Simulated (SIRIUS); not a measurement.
TlI under changes of volume

One of the cells (36.991 Å³/atom); the others are scaled copies at fixed shape and fractional positions:

```
Tl I
1.0
     4.19800    0.00000    0.00000
     0.00000    4.19800    0.00000
     0.00000    0.00000    4.19800
Tl I
1 1
Direct
  0.00000 0.00000 0.00000
  0.50000 0.50000 0.50000
```

* Program: SIRIUS 7.12.0
* Functional: PBEsol
* Potentials or basis: all-electron FP-LAPW
* Cutoff: 157 eV
* Basis: apw+lo standard
* k mesh: 6 × 6 × 6
* Occupations: fermi-dirac, width 0.05 eV
* Spin: no spin polarisation

```tsv
volume (Å³/atom)	energy over the lowest point (meV/atom)	gap on the mesh (eV)
34.772	?	?
35.511	0.00	1.37
36.251	1.13	1.45
36.991	4.64	1.52
37.731	10.01	1.59
38.471	16.32	1.65
39.211	23.69	1.71
```

Q: What does the run at 34.772 Å³/atom give?

A: Energy over the lowest point 0.85 meV/atom; gap on the mesh 1.28 eV.

Worked out: A Birch-Murnaghan fit of order 3 (a polynomial in V^(-2/3)) to the other rows has its minimum at 35.57 Å³/atom with B0 = V·E''(V) = 31 GPa (rough, since the energies scatter). It gives 1.92 meV/atom at 34.772 Å³/atom, against the run's 0.85. A straight line through the other rows of the gap, of slope 3.42 eV per unit of ln V, extrapolates to 1.30 eV, against the run's 1.28.

Energies are extrapolated to zero smearing.

Caveats: spin-orbit coupling is left out, which as a rule narrows the gap of such compounds by several tenths of an eV.

A mesh can miss the band edges.

Cost: 7 timed runs behind this (PBEsol equation of state; inputs of 2 atoms) took 83 to 90 s of wall time each (median 86 s), on one thread of Arm Neoverse V2. The hosts were shared with other jobs, which can slow a run.
